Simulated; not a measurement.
A plane-wave DFT run (scalar-relativistic PAW potentials unless the input names others): input and command.

```yaml
crystal:
  lattice:
    - [0.0, 2.69334125, 2.69334125]
    - [2.69334125, 0.0, 2.69334125]
    - [2.69334125, 2.69334125, 0.0]
  atoms:
    - { symbol: "Y", position: [0.5, 0.5, 0.5] }
    - { symbol: "Y", position: [0.75, 0.75, 0.75] }
    - { symbol: Pt, position: [0.125, 0.125, 0.125] }
    - { symbol: Pt, position: [0.625, 0.125, 0.125] }
    - { symbol: Pt, position: [0.125, 0.125, 0.625] }
    - { symbol: Pt, position: [0.125, 0.625, 0.125] }
basis:
  ecutwfc: 420
kpoints:
  mp_grid: { grid: [8, 8, 8] }
hamiltonian:
  xc: pbe
scf:
  occupations: { method: gaussian, width: 0.1 }
  max_iter: 50
output:
  forces: true
  eigenvalues: true
  stress: true
```

```bash
dft run input.yaml --threads 1 --pin off --max-ram 2560MiB --backend cpu --events-out ev --progress --plain --runs-dir out
```

Abridged log:
```
Pseudopotentials: kind: paw
Pseudopotential: Y, paw, valence charge 11, recommended cutoff 420 eV (normal)
Pseudopotential: Pt, paw, valence charge 18, recommended cutoff 420 eV (normal)
Functional definition: PBE
Crystal: 6 atoms, lattice volume = 39.075 Å³
Basis set: ecut = 420 eV, 749 PW (Γ), exchange–correlation on 54×54×54 points (8 copies of the dense FFT grid, shifted against one another)
Bands: 57, of which v1, the nominal top of the filled ones, is band 47 counted from 1 (46 counted from 0)
Symmetry: 48 space group operations
Space group: Fd-3m (ITA 227), of the structure as read, at distance tolerance 3.4e-5 Å
k-points: 29 of 512
Initial density: superposition of atomic densities (neutral atoms: chi_scale 0, normalization atom), corrected by the library's trained network
Initial wavefunctions: pseudopotential atomic-orbital guess
Functional: x = pbe(κ = 0.804, μ = 0.21951497), c = pbe(β = 0.06672455)
SCF iter   1: F=—  HF=-57650.858872 eV  |F-HF|=—  |Δ(HF+E_count)|=         —  Δρ=4.53e-1  dr2=1.09e2  ethr=1.77e-3  ⟨swp⟩=7.7  Hψ=7381  notcnv=0  defer=33
SCF iter   2: F=—  HF=-57620.617037 eV  |F-HF|=—  |Δ(HF+E_count)|=    3.02e1  Δρ=1.39e-1  dr2=5.65e0  ethr=1.77e-3  ⟨swp⟩=4.2  Hψ=4698  notcnv=0  defer=79
SCF iter   3: F=—  HF=-57619.580166 eV  |F-HF|=—  |Δ(HF+E_count)|=    1.04e0  Δρ=3.18e-2  dr2=1.36e-1  ethr=1.77e-3  ⟨swp⟩=3.2  Hψ=3588  notcnv=0  defer=82
SCF iter   4: F=—  HF=-57619.627452 eV  |F-HF|=—  |Δ(HF+E_count)|=   4.73e-2  Δρ=4.76e-3  dr2=6.70e-3  ethr=1.45e-4  ⟨swp⟩=2.3  Hψ=2680  notcnv=0  defer=82
SCF iter   5: F=—  HF=-57619.627415 eV  |F-HF|=—  |Δ(HF+E_count)|=   3.67e-5  Δρ=7.48e-4  dr2=2.12e-4  ethr=7.13e-6  ⟨swp⟩=2.7  Hψ=3021  notcnv=0  defer=82
SCF iter   6: F=—  HF=-57619.627379 eV  |F-HF|=—  |Δ(HF+E_count)|=   3.59e-5  Δρ=5.55e-5  dr2=6.13e-7  ethr=2.26e-7  ⟨swp⟩=2.3  Hψ=2569  notcnv=0  defer=82
SCF iter   7: F=—  HF=-57619.627393 eV  |F-HF|=—  |Δ(HF+E_count)|=   1.42e-5  Δρ=7.51e-6  dr2=1.68e-8  ethr=1.06e-10  ⟨swp⟩=16.3  Hψ=9988  notcnv=0
SCF iter   8: F=-57619.627393 eV  HF=-57619.627393 eV  |F-HF|=2.98e-10  |Δ(HF+E_count)|=   5.75e-9  Δρ=1.62e-6  dr2=4.62e-10  ethr=1.79e-11  ⟨swp⟩=2.4  Hψ=5471  notcnv=0
SCF 1 converged in 8 iterations: F = -57619.627393 eV  dr2 = 4.62e-10
SCF converged after 8 iterations
Free energy (F): -57619.627393 eV
Harris-Foulkes:  -57619.627393 eV  (|F-HF|=2.98e-10)
Internal energy: -57619.614284 eV  (E = F + TS)
E sigma→0 (E₀):  -57619.620839 eV
Entropy (-TS):   -0.013109 eV (-2.185 meV/atom)
Fermi energy:    59.966199 eV
--- Forces (eV/Å), atoms counted from 1 ---
  atom   1  Y      0.00000000     0.00000000     0.00000000
  atom   2  Y      0.00000000     0.00000000     0.00000000
  atom   3  Pt     0.00000000     0.00000000     0.00000000
  atom   4  Pt     0.00000000     0.00000000     0.00000000
  atom   5  Pt     0.00000000     0.00000000     0.00000000
  atom   6  Pt     0.00000000     0.00000000     0.00000000
--- Stress (GPa, compression-positive) ---
     1958.346153       0.000000       0.000000
        0.000000    1958.346153       0.000000
        0.000000       0.000000    1958.346153
  P = ⅓ Tr σ = 1958.3462 GPa (19583.462 kbar)
```

Problem. The run was meant for a cell not far from equilibrium. Find the fault.

Solution. The fault is a lattice far too small (lattice vectors times 0.700). Setting it back cures it. The run converged all the same, with an energy at zero smearing 29.4 eV/atom above the reference's, pressure 1958.35 GPa, largest force 0.000 eV/Å, no gap on the mesh, so convergence alone doesn't show that an input is right. A reference run of the cell with lattice vectors 0.0000 3.8476 3.8476; 3.8476 0.0000 3.8476; 3.8476 3.8476 0.0000 Å and the atoms in their places converged with pressure -0.03 GPa, largest force 0.000 eV/Å, no gap on the mesh.

Time: 6.3 s on 1 thread of Intel(R) Xeon(R) Platinum 8488C (Sapphire Rapids), on a shared host, peak memory 0.42 GiB.